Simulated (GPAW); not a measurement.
Runs of GPAW 26.7.0 on TaS2. The structure is hexagonal, space group P6_3/mmc (No. 194). The conventional cell has a = 3.339 Å, b = 3.339 Å, c = 12.551 Å, α = 90.00°, β = 90.00°, γ = 120.00°. Around Ta (site symmetry -6m2) lie 6 S at 2.47 Å. S (site symmetry 3m) has 3 Ta at 2.47 Å as nearest neighbours. The cell is a database's computed one.

```tsv
task	level	potentials or basis	spin	cell	band path	band points	spin axis theta (degrees)	spin axis phi (degrees)	soc after scf	gap on the mesh (eV)	pressure (GPa)	relaxed volume (Å³/atom)	largest force (eV/Å)
band structure	AM05	PAW data sets generated in the run's folder for this functional, pw	SOC, no magnetisation	as given	GMKGALHA,LM,KH	60	0	0	second variation	-	-2.5	-	(a)
band structure	OLYP	PAW data sets generated in the run's folder for this functional, pw	SOC, no magnetisation	as given	GMKGALHA,LM,KH	100	90	45	second variation	-	1.9	-	0.05
relaxation of cell and atoms	RPBE+D3	the program's PAW data sets (release 1.2.1) made for this functional, pw	off	relaxed	-	-	-	-	-	none	0.1	(b)	0.04
relaxation of cell and atoms	BLYP+D3	PAW data sets generated in the run's folder for this functional, pw	off	relaxed	-	-	-	-	-	none	0.0	19.70	-
band structure	optB88-vdW	GPAW PAW data sets (gpaw-data 1.2.1), pw	SOC, no magnetisation	as given	GMKGALHA,LM,KH	80	0	0	second variation	-	-	-	0.56
band structure	PBEsol	PAW data sets generated in the run's folder for this functional, pw	SOC, no magnetisation	as given	GMKGALHA,LM,KH	100	90	45	second variation	-	-2.5	-	0.03
```

Alike in all rows: k mesh 6 × 6 × 2; cutoff (eV) 600; smearing fermi-dirac 0.05 eV; the mesh is coarse, so values aren't converged.

Estimate the missing entries.

(a) 0.06; (b) 19.68.

Caveats: all runs use coarse meshes; spin-orbit coupling was added after a scalar SCF, so levels and gaps hold it while energy, forces, pressure and moments don't (some runs); this program's spin-orbit splittings come out too wide for heavy elements (some runs); this functional lacks dispersion, which binds the layers, so the pressure and a relaxed spacing across them are unreliable (some runs); the real-space grid changes only in steps as the cell moves (some runs); the PAW data sets were made with another functional, which shifts forces and pressure a little (some runs).

A k mesh can miss the band edges, and rows without SOC leave out spin-orbit coupling on Ta.

A gap of «none» marks a metal or a gap under the smearing width.

Runs at the PBE level aren't shown here.

Wall-clock times with 6 atoms in the input: AM05 band structure, 3.7 min; optB88-vdW band structure, 3.9 min; OLYP band structure, 4.7 min; PBEsol band structure, 5.5 min; BLYP+D3 cell relaxation, 9.1 min; RPBE+D3 cell relaxation, 14 min. They ran on one thread of Arm Neoverse V1. Each time covers all that its run computed. The hosts were shared with other jobs.
